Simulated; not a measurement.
InSe2 (P4/nmm), one atom moved along a line

Theory: DFT PBEsol, scalar-relativistic, plane waves, PAW. Settings: plane waves to 420 eV, k-mesh 12×12×6 (Γ-centred), Gaussian smearing 0.15 eV. No spin polarisation. Energies are free energies at this smearing, counted from the undisturbed cell; pressure is positive in compression.

The starting cell (relaxed at this level; with this scan's settings it stands at -0.1 GPa; it needn't be the usual structure):

```
In Se
1.0
     3.83279    0.00000    0.00000
     0.00000    3.83279    0.00000
     0.00000    0.00000    9.34051
In Se
2 4
Cartesian
  0.0000 1.9164 6.5861
  1.9164 0.0000 2.7544
  0.0000 1.9164 3.4279
  1.9164 0.0000 5.9127
  0.0000 0.0000 0.0000
  1.9164 1.9164 0.0000
```

Atom 3 (Se) is moved by x along the Cartesian unit vector (0.707, -0.707, 0.000); the cell and all other atoms stay fixed. The cell is metallic on the mesh throughout.

Over the sampled range (-0.3000 to 0.2400), is the undisturbed cell the lowest point?

Yes, every other sampled point lies higher.

The scan:

| x (Å) | ΔE (meV/cell) |
| --- | --- |
| -0.3000 | 207.0 |
| -0.1800 | 67.0 |
| 0.0000 | 0.0 |
| 0.2400 | 124.9 |

Timing: 4 of the runs behind this (PBEsol single point; inputs of 6 atoms) needed 16 s to 3.1 min of wall time each, on 1 to 2 threads of Arm Neoverse V1 or Intel Xeon 6975P-C (Granite Rapids). The hosts were shared with other jobs. The program was a development build.
